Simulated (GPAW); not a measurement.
Te:

```
CELL_PARAMETERS angstrom
2.30590 1.33131 1.69095
-2.30590 1.33131 1.69095
0.00000 -2.66263 1.69095
ATOMIC_POSITIONS crystal
Te 0.50000 0.50000 0.50000
```

This isn't the form of Te at room conditions, which is trigonal, of chains.

```yaml
Program: GPAW 26.7.0
Task: relaxation of cell and atoms
Functional: PBE
Potentials_or_basis: GPAW PAW data sets (gpaw-data 1.2.1)
Cutoff: 600 eV
Basis: pw
k_mesh: 9 × 9 × 9
Occupations: fermi-dirac, width 0.05 eV
Spin: no spin polarisation
```

At the start: pressure 2.2 GPa; volume 31.15 Å³/atom.

Question: Where does the relaxation end?

Answer: Over 8 steps the energy falls by 11.7 meV/atom and the volume is 32.63 Å³/atom (+4.8 %); space group R-3m (No. 166, to 0.05 Å).

The path:
```tsv
step	energy change (eV)	largest force (eV/Å)	pressure (GPa)	volume (Å³)
1	0.0000	0.0000	2.17	31.15
2	-0.0059	0.0000	1.13	31.71
3	-0.0085	0.0000	0.04	32.38
4	-0.0087	0.0000	-0.05	32.45
5	-0.0102	0.0000	-0.48	32.83
6	-0.0110	0.0000	-0.57	32.95
7	-0.0116	0.0000	-0.31	32.81
8	-0.0117	0.0000	-0.02	32.63
```

Final structure:
```
CELL_PARAMETERS angstrom
2.29063 1.32249 1.79503
-2.29063 1.32249 1.79503
0.00000 -2.64499 1.79503
ATOMIC_POSITIONS crystal
Te 0.50000 0.50000 0.50000
```

Caveat: the real-space grid changes only in steps as the cell moves.

The PBE cell relaxation behind this took 66 s on one thread of Arm Neoverse V2. The host was shared with other jobs, which can slow a run.
